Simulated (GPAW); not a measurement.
The system is TiS3.

```
CELL_PARAMETERS angstrom
4.94760 0.00000 0.00000
0.00000 3.37870 0.00000
-1.15954 0.00000 8.67071
ATOMIC_POSITIONS crystal
Ti 0.71280 0.75000 0.84900
Ti 0.28720 0.25000 0.15100
S 0.11170 0.75000 0.32700
S 0.88830 0.25000 0.67300
S 0.23990 0.75000 0.94860
S 0.76010 0.25000 0.05140
S 0.53860 0.75000 0.32360
S 0.46140 0.25000 0.67640
```

Base run:

* Program: GPAW 26.7.0
* Functional: LDA
* Potentials or basis: the program's PAW data sets (release 1.2.1) made for this functional
* Cutoff: 600 eV
* Basis: pw
* k mesh: 5 × 6 × 3
* Occupations: fermi-dirac, width 0.05 eV
* Spin: no spin polarisation
* Hubbard terms: Ti d U = 5 eV

Its results: band gap on the k mesh 0.71 eV, indirect (least direct gap 0.76 eV); pressure -2.6 GPa; largest force 0.965 eV/Å.

Q: The run is repeated on the same cell with these changes: hubbard terms from Ti d U = 5 eV to Ti d U = 4 eV. What comes out?

A: Band gap on the k mesh 0.63 eV, indirect (least direct gap 0.65 eV); pressure -3.2 GPa; largest force 1.014 eV/Å.

Caveats: an odd mesh through Γ misses points on the zone boundary, where band edges often lie; forces of over 1 eV/Å show positions far from the minimum, so gaps and moduli don't describe the material at rest (some runs).

Cost: two timed runs behind this (LDA+U single point; inputs of 8 atoms) took 4.9 min of wall time each, on one thread of Arm Neoverse V1. The hosts were shared, so the times are rough.
